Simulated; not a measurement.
**SnF$_{3}$: computed properties**

These are results of DFT PBE, scalar-relativistic, plane waves, PAW, not measurements.

Plane waves to 420 eV, a k mesh through Γ of 6×6×6 on the computed 8-atom cell and Gaussian smearing (0.02 eV); no spin polarisation.

The structure is relaxed at this level of theory with its symmetry kept, and needn't be the ground state of this composition.

```cif
data_structure
_symmetry_space_group_name_H-M 'Fm-3m'
_symmetry_Int_Tables_number 225
_cell_length_a 8.8004
_cell_length_b 8.8004
_cell_length_c 8.8004
_cell_angle_alpha 90.000
_cell_angle_beta 90.000
_cell_angle_gamma 90.000
_cell_volume 681.56
loop_
_atom_site_label
_atom_site_type_symbol
_atom_site_symmetry_multiplicity
_atom_site_Wyckoff_symbol
_atom_site_fract_x
_atom_site_fract_y
_atom_site_fract_z
_atom_site_occupancy
Sn1 Sn 4 a 0.00000 0.00000 0.00000 1
Sn2 Sn 4 b 0.50000 0.00000 0.00000 1
F1 F 24 e 0.27195 0.00000 0.00000 1
```

(1) Formation energy from the elements' standard states (uncorrected)?

(2) Kohn–Sham band gap?

(3) Orbital (Löwdin) character of the top 1 eV of the valence band?

(4) Orbital (Löwdin) character of the lowest 1 eV of the conduction band?

(5) Electron masses at the edge by direction of the standard setting (m_e; one valley, along these axes only; no spin-orbit coupling)?

(6) Hole masses at the edge by direction of the standard setting (m_e; one valley, along these axes only; no spin-orbit coupling)?

(7) Bulk modulus?

(8) Its pressure derivative?

(9) Electronic dielectric constant xx, yy, zz (independent particles)?

(10) Bader charge by site (e)?

Results:

(1) -2.413 eV/atom.

(2) 2.85 eV, indirect from W to L.

(3) Sn 5s 52 %, F 2p 41 %.

(4) Sn 5s 41 %, Sn 5p 28 %, F 2p 22 %, F 2s 7 %.

(5) x: 0.49; y: 0.49; z: 0.49.

(6) x: 0.79; y: over 30; z: 0.79.

(7) 49 GPa.

(8) 5.4.

(9) 2.8, 2.8, 2.8.

(10) Sn (1 in the cell) 1.76, Sn (1 in the cell) 2.70, F (6 in the cell) -0.74.

It was relaxed from a measured cell (COD). Kohn–Sham gaps at this level usually fall short of measured ones. Löwdin shares on free-atom orbitals overweight diffuse shells in the empty bands.

Time and hardware: 3 of the runs behind this (inputs of 8 atoms) took 12 s to 1.7 min of wall time each, on one thread of AMD EPYC 7R43 (Zen 3). Of these: PBE cell relaxation, 12 s; PBE single point, 76 s. Launch command: `dft run input.yaml --threads 1 --pin off --max-ram 2560MiB --backend cpu --events-out ev --progress --plain --runs-dir out`. This isn't a like-for-like benchmark. The hosts were shared, so the times are rough. The program was a development build.
